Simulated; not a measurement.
A 10-atom cell of Cs2InAgCl6 from a published structure at its r2SCAN geometry, run at 2 levels of theory. Computed at 0 K without zero-point motion; spin polarisation is off.

The r2SCAN input:
```yaml
crystal:
  lattice:
    - [0.0, 5.2588754205, 5.2588754205]
    - [5.2588754205, 0.0, 5.2588754205]
    - [5.2588754205, 5.2588754205, 0.0]
  atoms:
    - { symbol: Cs, position: [0.25, 0.25, 0.25] }
    - { symbol: Cs, position: [0.75, 0.75, 0.75] }
    - { symbol: In, position: [0.0, 0.0, 0.0] }
    - { symbol: Ag, position: [0.5, 0.5, 0.5] }
    - { symbol: Cl, position: [0.7586648137, 0.2413351863, 0.2413351863] }
    - { symbol: Cl, position: [0.2413351863, 0.7586648137, 0.2413351863] }
    - { symbol: Cl, position: [0.2413351863, 0.7586648137, 0.7586648137] }
    - { symbol: Cl, position: [0.7586648137, 0.2413351863, 0.7586648137] }
    - { symbol: Cl, position: [0.2413351863, 0.2413351863, 0.7586648137] }
    - { symbol: Cl, position: [0.7586648137, 0.7586648137, 0.2413351863] }
kpoints:
  mp_grid: { grid: [4, 4, 4] }
  band_path:
    path:
      - [0.0, 0.0, 0.0]
      - [0.5, 0.0, 0.5]
      - [0.625, 0.25, 0.625]
      - [0.375, 0.375, 0.75]
      - [0.5, 0.5, 0.5]
      - [0.5, 0.25, 0.75]
    npoints: 1
hamiltonian:
  xc: r2scan
scf:
  occupations: { method: fixed }
  n_extra_bands: 6
output:
  forces: true
  stress: true
  eigenvalues: true
```

Main results, then, where recorded, the levels near the gap in eV from the Fermi energy (columns number the bands from 0), one row a point of the path (Γ, X, U, K, L, W):
```
Crystal: 10 atoms, lattice volume = 290.877 Å³
Symmetry: 48 space group operations
Space group: Fm-3m (ITA 225)
```
```
Basis set: ecut = 500 eV, 7391 PW (Γ)
k-points: 8 of 64
SCF 1 converged in 7 iterations: F = -31105.577768 eV  dr2 = 4.75e-8
Free energy (F): -31105.577768 eV
Fermi energy:    3.725165 eV
--- Forces (eV/Å), atoms counted from 1 ---
  atom   1  Cs      0.00000      0.00000      0.00000
  atom   2  Cs      0.00000      0.00000      0.00000
  atom   3  In      0.00000      0.00000      0.00000
  atom   4  Ag      0.00000      0.00000      0.00000
  atom   5  Cl      0.00054      0.00000      0.00000
  atom   6  Cl      0.00000      0.00054      0.00000
  atom   7  Cl    -0.00054      0.00000      0.00000
  atom   8  Cl      0.00000    -0.00054      0.00000
  atom   9  Cl      0.00000      0.00000      0.00054
  atom  10  Cl      0.00000      0.00000    -0.00054
--- Stress (GPa, compression-positive) ---
       -0.005132       0.000000       0.000000
        0.000000      -0.005132       0.000000
        0.000000       0.000000      -0.005132
  P = ⅓ Tr σ = -0.0051 GPa (-0.051 kbar)
```
```tsv
band_43	band_44	band_45	band_46	band_47	band_48
-1.029	0.000	0.000	1.606	5.831	5.833
-1.003	-1.003	-0.003	3.931	6.252	7.081
-1.029	-1.005	-0.254	3.943	5.334	7.263
-1.029	-1.005	-0.254	3.943	5.334	7.263
-1.236	-0.526	-0.526	3.299	4.520	7.029
-1.007	-0.830	-0.398	4.019	5.370	7.387
```

The r2SCAN gap is direct at Γ: 1.61 eV.

Question: Another run on the same cell gave
```
Basis set: ecut = 420 eV, 5769 PW (Γ)
k-points: 8 of 64
SCF 1 stopped early in 3 iterations: F = -31020.805212 eV  dr2 = 5.22e-5
SCF 2 stopped early in 6 iterations: F = -31042.604305 eV  dr2 = 5.18e-6
hybrid outer 1: dexx = +2.820e-2 eV, tail = 5.24e-5 eV
SCF 3 converged in 5 iterations: F = -31042.604003 eV  dr2 = 8.71e-10
hybrid outer 2: dexx = +6.798e-7 eV, tail = 2.32e-8 eV, Δε = 1.28e-3 eV, ΔF = 4.43e-4 eV/Å
Free energy (F): -31042.604003 eV
Fermi energy:    3.091014 eV
--- Forces (eV/Å), atoms counted from 1 ---
  atom   1  Cs      0.00000      0.00000      0.00000
  atom   2  Cs      0.00000      0.00000      0.00000
  atom   3  In      0.00000      0.00000      0.00000
  atom   4  Ag      0.00000      0.00000      0.00000
  atom   5  Cl    -0.14824      0.00000      0.00000
  atom   6  Cl      0.00000    -0.14824      0.00000
  atom   7  Cl      0.14824      0.00000      0.00000
  atom   8  Cl      0.00000      0.14824      0.00000
  atom   9  Cl      0.00000      0.00000    -0.14824
  atom  10  Cl      0.00000      0.00000      0.14824
--- Stress (GPa, compression-positive) ---
        0.484855       0.000000       0.000000
        0.000000       0.484855       0.000000
        0.000000       0.000000       0.484855
  P = ⅓ Tr σ = 0.4849 GPa (4.849 kbar)
```
```tsv
band_43	band_44	band_45	band_46	band_47	band_48
-0.988	0.000	0.000	2.419	6.530	6.597
-1.118	-1.003	-0.003	4.827	7.306	7.852
-1.126	-1.108	-0.289	4.839	6.286	8.024
-1.126	-1.108	-0.289	4.839	6.286	8.024
-1.171	-0.613	-0.613	4.171	5.416	7.758
-1.124	-0.867	-0.469	4.920	6.337	8.185
```
Which level of theory gave it?

Answer: It is HSE06, judged by the exchange loop and the size of the gap (a near hybrid could fit too), on 4×4×4; the blocks that differ from the first input, but for the band path:
```yaml
hamiltonian:
  xc: hse06
```
With HSE06 the gap is 2.42 eV and direct, at Γ. The mean stress, +0.5 GPa, is small, and the program warns that its thresholds are loose for a hybrid's stress.

Totals of different functionals can't be compared.

Spin-orbit coupling is left out.

Run times: 5 timed runs behind this (inputs of 10 atoms) needed 15 s to 1.8 min of wall time each (median 20 s), on 2 threads of AMD EPYC 7R13 (Zen 3), plus one NVIDIA H100 GPU for one of the runs. Among them: r2SCAN single point, 15 s on 2 threads; r2SCAN relaxation, 48 s on 2 threads; HSE06 single point, 1.8 min on one NVIDIA H100 GPU, with 2 threads. This isn't a like-for-like benchmark. The hosts were shared, so the times are rough. The program was a development build.
